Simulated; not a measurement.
# Al2O3 (R3m): relaxation of cell and atoms with r2SCAN

Aim: the relaxation of cell and atoms of Al2O3 with r2SCAN.

Program: an electronic-structure code. These are calculated values, not measurements. Logs are shortened: lines on timing, memory, paths and dates and some standing lists are left out, and cuts for length are marked.

## (1) The crystal as given

The structure is trigonal, space group R3m (No. 160). The conventional cell has a = 3.002 Å, b = 3.002 Å, c = 17.300 Å, α = 90.00°, β = 90.00°, γ = 120.00°. Around Al (site symmetry 3m) lie 5 O at 1.73 to 1.96 Å. Around Al (site symmetry 3m) lie 6 O at 1.96 to 1.98 Å. O (site symmetry 3m) has 4 Al at 1.96 Å as nearest neighbours. Around O (site symmetry 3m) lie 4 Al at 1.92 to 1.98 Å. O (site symmetry 3m) has 3 Al at 1.73 Å as nearest neighbours.

Measurements of this composition are mostly on another form, of space group No. 167.

## (2) Relaxation of cell and atoms, r2SCAN

File input.yaml:

```yaml
crystal:
  lattice:
    - [1.500843248, 0.8665122532, 5.76671378]
    - [-1.500843248, 0.8665122532, 5.76671378]
    - [0.0, -1.7330245065, 5.76671378]
  atoms:
    - { symbol: Al, position: [0.30673961, 0.30673961, 0.30673961] }
    - { symbol: Al, position: [0.80706128, 0.80706128, 0.80706128] }
    - { symbol: O, position: [0.19349481, 0.19349481, 0.19349481] }
    - { symbol: O, position: [0.41787587, 0.41787587, 0.41787587] }
    - { symbol: O, position: [0.97182741, 0.97182741, 0.97182741] }
hamiltonian:
  xc: r2scan
  pseudopotentials: { kind: paw }
kpoints:
  mp_grid: { grid: [10, 10, 10] }
scf:
  occupations: { method: fermi_dirac, width: 0.05 }
output:
  forces: true
  stress: true
  eigenvalues: true
  write_density: true
  write_potential: true
  elf: true
  volumetric_format: npy
relax:
  f_tol: 0.01
  max_steps: 40
  cell: { stress_tol: 0.05 }
```

Potentials or basis: built-in PAW.

On the command line:

```
dft run input.yaml --threads 2 --pin off --max-ram 5632MiB --backend cpu --events-out ev --progress --plain --runs-dir out
```

What it wrote:

```text
Warning: RAYON_NUM_THREADS=2 ignored (pool sized by the plan → 2); use --threads N
basis.fft_grid_basis auto: the FFT boxes are laid along the combinations [[1, -1, 0], [0, 1, 0], [0, -1, 1]] of the cell's own vectors, 3.002, 6.021 and 3.002 Å long. The dense box has 24×45×24 points. Along the cell's own vectors, as sized, it would have 45×45×45, 3.52 times as many. Of the 6 symmetry operations that the crystal satisfies within crystal.symmetry.tolerance (time reversal apart; of a slab, those that keep its plane) the dense box along the cell's own vectors carries 6, and the one as laid loses 4 of those. basis.fft_grid_basis: typed keeps the cell's own vectors: state it where this run's energies or levels are differenced outside the engine with another run's, or held beside a run that keeps those vectors. Those combinations have planes normal to reciprocal vector 3, as the cell's own vectors have. Each planar average written beside output.write_density, output.write_potential has a row for each plane of the box: 24. The volumetric files lie along those combinations, not along the cell's own vectors: a cube or XSF file states them, and fields.json those of NumPy files.
Engine: dft, x86_64-unknown-linux-gnu
Pseudopotentials: kind: paw
Pseudopotential: Al, paw, valence charge 3, recommended cutoff 500 eV (meta_gga), Al.paw
Pseudopotential: O, paw, valence charge 6, recommended cutoff 500 eV (meta_gga), O.paw
Functional definition: r2SCAN
  parameter k0 = 0.174
  parameter k1 = 0.065
  parameter a1 = 4.9479
  exchange = r2scan_x(k0 = k0, k1 = k1, a1 = a1)
  correlation = r2scan_c
Crystal: 5 atoms, lattice volume = 44.998 Å³
Basis set: ecut = 500 eV, 1167 PW (Γ), FFT grids on a1−a2, a2, −a2+a3, exchange–correlation on 96×180×96 points (64 copies of the dense FFT grid, shifted against one another)
Bands: 17, of which v1, the nominal top of the filled ones, is band 12 counted from 1 (11 counted from 0)
Symmetry: 6 space group operations
Space group: R3m (ITA 160), of the structure as read, at distance tolerance 3.6e-5 Å
k-points: 116 of 1000 (time reversal used)
Non-local potential: Al, projectors of the file, l = 0: 2, l = 1: 2, l = 2: 1
Non-local potential: O, projectors of the file, l = 0: 2, l = 1: 2, l = 2: 1
PAW form: soft (Blöchl's): semilocal exchange-correlation on the pseudo side does not see the compensation charge
PAW frozen core: Al, regenerated for the run's functional (the file was generated under x = pbe(κ = 0.804, μ = 0.2195149727645171), c = pbe(β = 0.06672455060314922))
PAW frozen core: O, regenerated for the run's functional (the file was generated under x = pbe(κ = 0.804, μ = 0.2195149727645171), c = pbe(β = 0.06672455060314922))
PAW one-centre angular grid: Al, 302 points (default); XC on 160 Gauss nodes
PAW one-centre angular grid: O, 302 points (default); XC on 160 Gauss nodes
Initial density: superposition of atomic densities (neutral atoms: chi_scale 0, normalization atom), corrected by the library's trained network
Initial wavefunctions: pseudopotential atomic-orbital guess
Functional: x = r2scan, c = r2scan; τ floored in thin density (d = 2e-4 eV/Å³)
SCF iter   1: F=—  HF=-2794.552302 eV  |F-HF|=—  |Δ(HF+E_count)|=         —  Δρ=9.19e-3  dr2=3.99e-2  dr2_τ=3.22e-1  ethr=1.77e-3  ⟨swp⟩=6.0  Hψ=11677  notcnv=0
preconditioner: auto → none  [insulator: Δε(μ)=5.097 eV  Ē_g=18.158 eV  σ=0.050 eV  W_gap=1.00  n_scr=10 (ndim 8)  ℏωp=27.1 eV  f_vac=0.000  D(μ)=0.00/eV (n_scr^D=0)  ε∞_Penn≈3.2]
SCF iter   2: F=—  HF=-2794.780756 eV  |F-HF|=—  |Δ(HF+E_count)|=   2.28e-1  Δρ=5.57e-3  dr2=5.32e-3  dr2_τ=1.29e-3  ethr=1.66e-4  ⟨swp⟩=3.0  Hψ=5132  notcnv=0  defer=116
SCF iter   3: F=—  HF=-2794.780550 eV  |F-HF|=—  |Δ(HF+E_count)|=   2.06e-4  Δρ=2.24e-3  dr2=1.11e-3  dr2_τ=1.51e-4  ethr=2.22e-5  ⟨swp⟩=2.9  Hψ=3282  notcnv=0  defer=116
SCF iter   4: F=—  HF=-2794.780519 eV  |F-HF|=—  |Δ(HF+E_count)|=   3.02e-5  Δρ=1.18e-3  dr2=5.18e-4  dr2_τ=7.62e-5  ethr=4.63e-6  ⟨swp⟩=2.0  Hψ=2924  notcnv=0  defer=116
SCF iter   5: F=—  HF=-2794.780379 eV  |F-HF|=—  |Δ(HF+E_count)|=   1.40e-4  Δρ=1.23e-4  dr2=4.62e-6  dr2_τ=5.19e-7  ethr=2.16e-6  ⟨swp⟩=2.5  Hψ=2872  notcnv=0  defer=116
SCF iter   6: F=—  HF=-2794.780379 eV  |F-HF|=—  |Δ(HF+E_count)|=   5.41e-7  Δρ=6.64e-5  dr2=1.59e-6  dr2_τ=1.56e-7  ethr=1.92e-8  ⟨swp⟩=2.0  Hψ=3180  notcnv=0  defer=116
SCF iter   7: F=—  HF=-2794.780379 eV  |F-HF|=—  |Δ(HF+E_count)|=   9.72e-8  Δρ=2.81e-5  dr2=3.01e-7  dr2_τ=1.25e-8  ethr=6.61e-9  ⟨swp⟩=2.3  Hψ=3019  notcnv=0  defer=116
SCF iter   8: F=-2794.780379 eV  HF=-2794.780379 eV  |F-HF|=7.85e-10  |Δ(HF+E_count)|=   4.52e-9  Δρ=3.42e-6  dr2=3.18e-9  dr2_τ=5.15e-10  ethr=4.17e-10  ⟨swp⟩=12.6  Hψ=14487  notcnv=0
SCF 1 converged in 8 iterations: F = -2794.780379 eV  dr2 = 3.18e-9
relax step   1: F+E_penalty+E_count = -2794.78037874 eV  Δ(F+E_penalty+E_count) = +0.000e0 eV  max|allowed force component| = 2.320e-2 eV/Å  Δτ_max = 0.0000 Å  P = +0.681 GPa  Ω = 44.998 Å³  (8 SCF iters, dr2 threshold 1.00e-7 eV, accepted)
Crystal: 5 atoms, lattice volume = 45.065 Å³
Initial density: handed on by an earlier stage of this run
Initial wavefunctions: those handed on with the density
iter 1 solved again at ethr=2.07e-7 eV; its pass at ethr=3.10e-3 eV (dr2=4.98e-5 eV) is discarded
SCF iter   1: F=—  HF=-2794.780639 eV  |F-HF|=—  |Δ(HF+E_count)|=         —  Δρ=3.53e-4  dr2=4.91e-5  dr2_τ=1.55e-4  ethr=2.07e-7  ⟨swp⟩=2.3  Hψ=10894  notcnv=0
preconditioner: auto → none  [insulator: Δε(μ)=5.074 eV  Ē_g=18.016 eV  σ=0.050 eV  W_gap=1.00  n_scr=10 (ndim 8)  ℏωp=27.1 eV  f_vac=0.000  D(μ)=0.00/eV (n_scr^D=0)  ε∞_Penn≈3.3]
SCF iter   2: F=—  HF=-2794.780665 eV  |F-HF|=—  |Δ(HF+E_count)|=   2.57e-5  Δρ=1.40e-4  dr2=4.81e-6  dr2_τ=1.60e-6  ethr=2.04e-7  ⟨swp⟩=2.0  Hψ=3232  notcnv=0
[... 13 lines left out ...]
relax step   3: F+E_penalty+E_count = -2794.78073553 eV  Δ(F+E_penalty+E_count) = -7.112e-5 eV  max|allowed force component| = 9.111e-3 eV/Å  Δτ_max = 0.0008 Å  P = -0.012 GPa  Ω = 45.137 Å³  energy of the carried Pulay correction = -6.540e-5 eV  (4 SCF iters, dr2 threshold 5.00e-7 eV, accepted)
Initial wavefunctions: pseudopotential atomic-orbital guess (no wavefunctions were taken with the density)
iter 1 solved again at ethr=9.96e-9 eV; its pass at ethr=3.10e-3 eV (dr2=2.39e-6 eV) is discarded
SCF iter   1: F=—  HF=-2794.780785 eV  |F-HF|=—  |Δ(HF+E_count)|=         —  Δρ=9.10e-5  dr2=2.27e-7  dr2_τ=3.81e-8  ethr=9.96e-9  ⟨swp⟩=3.1  Hψ=17117  notcnv=0
preconditioner: auto → none  [insulator: Δε(μ)=5.064 eV  Ē_g=18.003 eV  σ=0.050 eV  W_gap=1.00  n_scr=10 (ndim 8)  ℏωp=27.1 eV  f_vac=0.000  D(μ)=0.00/eV (n_scr^D=0)  ε∞_Penn≈3.3]
SCF iter   2: F=—  HF=-2794.780796 eV  |F-HF|=—  |Δ(HF+E_count)|=   1.13e-5  Δρ=4.52e-5  dr2=4.66e-8  dr2_τ=4.02e-7  ethr=9.44e-10  ⟨swp⟩=2.0  Hψ=3189  notcnv=0
SCF iter   3: F=—  HF=-2794.780798 eV  |F-HF|=—  |Δ(HF+E_count)|=   2.22e-6  Δρ=2.16e-5  dr2=1.22e-8  dr2_τ=9.08e-8  ethr=1.94e-10  ⟨swp⟩=2.0  Hψ=3301  notcnv=0
SCF iter   4: F=—  HF=-2794.780799 eV  |F-HF|=—  |Δ(HF+E_count)|=   6.53e-7  Δρ=1.49e-6  dr2=1.40e-10  dr2_τ=3.83e-10  ethr=5.08e-11  ⟨swp⟩=2.0  Hψ=3238  notcnv=0
SCF iter   5: F=-2794.780799 eV  HF=-2794.780799 eV  |F-HF|=1.23e-11  |Δ(HF+E_count)|=   2.95e-9  Δρ=2.64e-7  dr2=9.74e-12  dr2_τ=1.71e-12  ethr=1.00e-12  ⟨swp⟩=5.6  Hψ=8136  notcnv=0
SCF 4 converged in 5 iterations: F = -2794.780799 eV  dr2 = 9.74e-12
relax step   4: F+E_penalty+E_count = -2794.78079887 eV  Δ(F+E_penalty+E_count) = -6.334e-5 eV  max|allowed force component| = 9.092e-3 eV/Å  Δτ_max = 0.0000 Å  P = -0.014 GPa  Ω = 45.137 Å³  stress off target by 1.94e-2 GPa  SCF on the basis re-selected at this cell (its energy is not comparable with the rows above)  (5 SCF iters)
basis re-selected at this cell: Δ(F+E_penalty+E_count) = -6.334e-5 eV, ΔP = -0.002 GPa vs the last step (what re-selecting the basis moved, of the pressure what is left beyond the Pulay correction that the steps carried, after the strain that the cell walked since its last selection, with what the two solves' SCF thresholds leave and, on support functions, any second-order correction that the steps lacked; it is no measure of the basis error at this ecutwfc). This SCF's stress stands 1.94e-2 GPa from its target on what of the cell is left free (relax.cell.stress_tol is 5.00e-2 GPa) and its largest allowed force component is 9.09e-3 eV/Å (relax.f_tol is 1.00e-2 eV/Å): within both
SCF converged after 5 iterations
Free energy (F): -2794.780799 eV
Harris-Foulkes:  -2794.780799 eV  (|F-HF|=1.23e-11)
Internal energy: -2794.780799 eV  (E = F + TS)
E sigma→0 (E₀):  -2794.780799 eV
Fermi energy:    9.954869 eV
--- Per-component energies (eV) ---
  E_band       = 3.094172
  E_kinetic    = 594.251282
  E_local      = -1039.406839  (includes V_loc(G=0)·N_el)
  E_nonlocal   = 159.633785
  E_hartree    = 386.823114
  E_xc         = -299.775101
  E_vxc        = -388.315788  (∫ρ·V_xc dr)
  E_paw        = -1428.331262  (= ΣΔE_a)
  E_vpaw       = -120.382123  (= ΣTr[D̂ρ^β])
  E_aug_tail   = 0.003268  (compensation charges beyond the density's cutoff)
  E_vtau       = 23.664356  (kinetic-family band-sum trace: ∫τ·v_τ [+ j·A + Jᵃ·Aᵃ] dr)
  E_ewald      = -1167.763009
  E_core_change = -0.216039  (= ΣΔE_core)
  E_smearing   = -0.000000  (= −TS)
  E_closure    = -0.000000  (closes the sum)
  Σ components = -2794.780799   (vs F -2794.780799, Δ=0.00e0)
--- Forces (eV/Å), atoms counted from 1 ---
  atom   1  Al     0.00000000     0.00000000    -0.00917611
  atom   2  Al     0.00000000     0.00000000    -0.00346785
  atom   3  O      0.00000000    -0.00000000     0.00297637
  atom   4  O      0.00000000    -0.00000000     0.00615813
  atom   5  O     -0.00000000    -0.00000000     0.00308729
  max |Σ_I F_I| component: 4.22e-4 eV/Å
--- Stress (GPa, compression-positive) ---
       -0.019402       0.000000       0.000000
        0.000000      -0.019402      -0.000000
        0.000000      -0.000000      -0.003244
  P = ⅓ Tr σ = -0.0140 GPa (-0.140 kbar)
--- Band table (eV; the first three rows and the last of 116) ---
  k-point 0: bands = ["-13.3970", "-11.6319", "-10.4822", "2.3567", "2.8938", "3.4307", "3.4307", "5.4859", "5.4859", "6.4011", "6.4011", "7.4123", "12.4768", "16.0111", "16.1543", "21.0043", "21.0043"]
  k-point 1: bands = ["-13.2972", "-11.5761", "-10.4436", "2.0752", "2.8194", "3.3687", "3.4594", "5.3077", "5.3665", "6.0343", "6.4064", "7.2745", "13.0374", "16.2851", "16.4653", "20.6060", "21.3258"]
  k-point 2: bands = ["-13.0200", "-11.4206", "-10.3546", "1.4458", "2.5208", "3.2128", "3.4027", "4.7151", "5.0894", "5.6521", "6.3908", "6.9386", "14.1716", "16.5800", "17.3319", "19.9222", "20.6788"]
  k-point 115: bands = ["-13.1654", "-12.2218", "-10.0675", "1.3020", "3.4166", "3.4166", "5.2810", "5.5584", "5.5584", "5.6006", "6.3415", "6.3415", "13.9170", "14.7177", "16.0277", "20.9221", "20.9221"]
--- Relaxed structure (3 steps of the walk, 3 accepted, 1 SCFs on fresh bases) ---
  F+E_penalty+E_count = -2794.78079887 eV   max|allowed force component| = 9.092e-3 eV/Å   (the final SCF, on the basis selected at the relaxed cell)
  cell:  # Å, volume = 45.1370 Å³
    - [1.5014533064352713, 0.8668644706293523, 5.779875098827257]
    - [-1.5014533064352713, 0.8668644706293523, 5.779875098827257]
    - [-5.213865003231157e-20, -1.7337289413088186, 5.7798750988197405]
  atoms:
    - { symbol: Al, position: [0.30674979194708246, 0.30674979194708246, 0.30674979194708235] }
    - { symbol: Al, position: [0.806985217094897, 0.806985217094897, 0.8069852170948968] }
    - { symbol: O, position: [0.1935242523375213, 0.1935242523375213, 0.19352425233752127] }
    - { symbol: O, position: [0.41783983995576673, 0.41783983995576673, 0.4178398399557667] }
    - { symbol: O, position: [0.9718998786647326, 0.9718998786647326, 0.9718998786647323] }
```

It took 44 s on 2 threads of Intel Xeon Platinum 8259CL at 2.50GHz (Skylake/Cascade Lake), shared host; peak memory 0.61 GiB.

What came out:

- Free energy: -2794.7808 eV
- Relaxed volume: 9.03 Å³/atom
- Relaxed cell: a = 6.034 Å, b = 6.034 Å, c = 6.034 Å, α = 28.82°, β = 28.82°, γ = 28.82°
- Space group after relaxing (to 0.05 Å): R3m (No. 160)
- Energy gained by relaxing: 0.1 meV/atom
- Ionic steps: 4
- Pressure after relaxing: 0.0 GPa
- Largest force after relaxing: 0.009 eV/Å
- Band gap on the k mesh: 5.06 eV, direct

Forces on the atoms (eV/Å):
```
Al   0.000  0.000 -0.009
Al   0.000  0.000 -0.003
O    0.000  0.000  0.003
O    0.000  0.000  0.006
O    0.000  0.000  0.003
```

Step by step:
| step | energy change (eV) | largest force (eV/Å) | volume (Å³) |
| --- | --- | --- | --- |
| 1 | 0.0000 | 0.0231 | 45.00 |
| 2 | -0.0003 | 0.0194 | 45.06 |
| 3 | -0.0004 | 0.0092 | 45.14 |
| 4 | -0.0004 | 0.0092 | 45.14 |

Final structure:
```yaml
crystal:
  lattice:
    - [1.50145, 0.86686, 5.77988]
    - [-1.50145, 0.86686, 5.77988]
    - [0.00000, -1.73373, 5.77988]
  atoms:
    - { symbol: Al, position: [0.30675, 0.30675, 0.30675] }
    - { symbol: Al, position: [0.80699, 0.80699, 0.80699] }
    - { symbol: O, position: [0.19352, 0.19352, 0.19352] }
    - { symbol: O, position: [0.41784, 0.41784, 0.41784] }
    - { symbol: O, position: [0.97190, 0.97190, 0.97190] }
```

Caveat: the plane-wave basis is chosen anew once the cell has moved, so the energies of steps on either side of that aren't comparable; the PAW data sets come from PBE, with cores solved anew for the run's functional, which leaves a small shift of forces and pressure.
